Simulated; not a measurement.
**ZrO2: a ladder of calculations**

Cell of run 1: a COD entry, taken as it stands.

Space group Pca2_1 (No. 29); a = 5.2600, b = 5.0680, c = 5.0770 Å.

| site | Wyckoff | site symmetry | x | y | z |
| --- | --- | --- | --- | --- | --- |
| Zr | 4a | 1 | 0.9700 | 0.7330 | 0.7500 |
| O5 | 4a | 1 | 0.6390 | 0.9320 | 0.8940 |
| O9 | 4a | 1 | 0.7710 | 0.4630 | 0.0000 |

One atom of each set is listed.

Relaxed positions (PBE, cell held):

Zr (0.9690, 0.7329, 0.7535)
O5 (0.6315, 0.9287, 0.8894)
O9 (0.7672, 0.4610, 0.0011)

All runs are DFT with the program (plane waves and PAW, scalar-relativistic unless spin–orbit coupling is named, Γ-centred meshes, Fermi–Dirac smearing where given) in this cell.

Run 1: PBE, atoms as given; 420 eV, 6×6×6 k-points, smearing 0.02 eV.
Run 2: PBE, atoms relaxed; 420 eV, 6×6×6 k-points, smearing 0.02 eV.
Run 3: r2SCAN, at the relaxed atoms; 500 eV, 6×6×6 k-points, smearing 0.02 eV.
Run 4: PBE with spin–orbit coupling, at the relaxed atoms; 420 eV, 6×6×6 k-points, smearing 0.02 eV.
Run 5: LDA, at the relaxed atoms; 420 eV, 6×6×6 k-points, smearing 0.02 eV.
Run 6: PBEsol, at the relaxed atoms; 420 eV, 6×6×6 k-points, smearing 0.02 eV.

```json
{"run": "1", "Zr V_zz (η)": "-4.35 (0.88)", "O5 V_zz (η)": "-2.35 (0.61)", "O9 V_zz (η)": "2.00 (0.13)"}
{"run": "2", "Zr V_zz (η)": "4.42 (0.82)", "O5 V_zz (η)": "-2.53 (0.65)", "O9 V_zz (η)": "2.09 (0.23)"}
{"run": "3", "Zr V_zz (η)": "4.49 (0.82)", "O5 V_zz (η)": "-2.62 (0.66)", "O9 V_zz (η)": "2.22 (0.22)"}
{"run": "4", "Zr V_zz (η)": "4.43 (0.82)", "O5 V_zz (η)": "-2.53 (0.65)", "O9 V_zz (η)": "2.09 (0.23)"}
{"run": "5", "Zr V_zz (η)": "?", "O5 V_zz (η)": "?", "O9 V_zz (η)": "?"}
{"run": "6", "Zr V_zz (η)": "4.42 (0.82)", "O5 V_zz (η)": "-2.40 (0.74)", "O9 V_zz (η)": "2.09 (0.22)"}
```

V_zz in 10²¹ V/m².

Task: Estimate the row of run 5.

Result: Zr: 4.50 (0.82); O5: -2.31 (0.82); O9: 2.11 (0.20). It lies nearest to run 6, from whose tensors on these sites it differs by 0.12 at most (largest principal value of the difference, on O5). Taken one at a time, the positions of the atoms (as given or relaxed) move the tensors on these sites by up to 1.49 (largest principal value of the change, on Zr), the functional (between the two that differ most) by 0.33 (O5), spin–orbit coupling by 0.01. On some sites the largest principal value moves to another axis from run to run, and the sign of V_zz can flip with it.

The cell isn't the equilibrium one in runs 1, 2, 4, 5 (calculated pressure 6, 6, 6, -7 GPa), and the entry's cell may itself be off.

Run times: 6 timed runs behind this (inputs of 12 atoms) needed 4.7 to 42 s of wall time each (median 8.3 s), on 4 threads of AMD EPYC 9R45 (Zen 5). Launch command: `dft run input.yaml --threads 4 --pin off --max-ram 8192MiB --backend cpu --events-out ev --progress --plain --runs-dir out`. The hosts were shared, so the times are rough. The program was a development build.
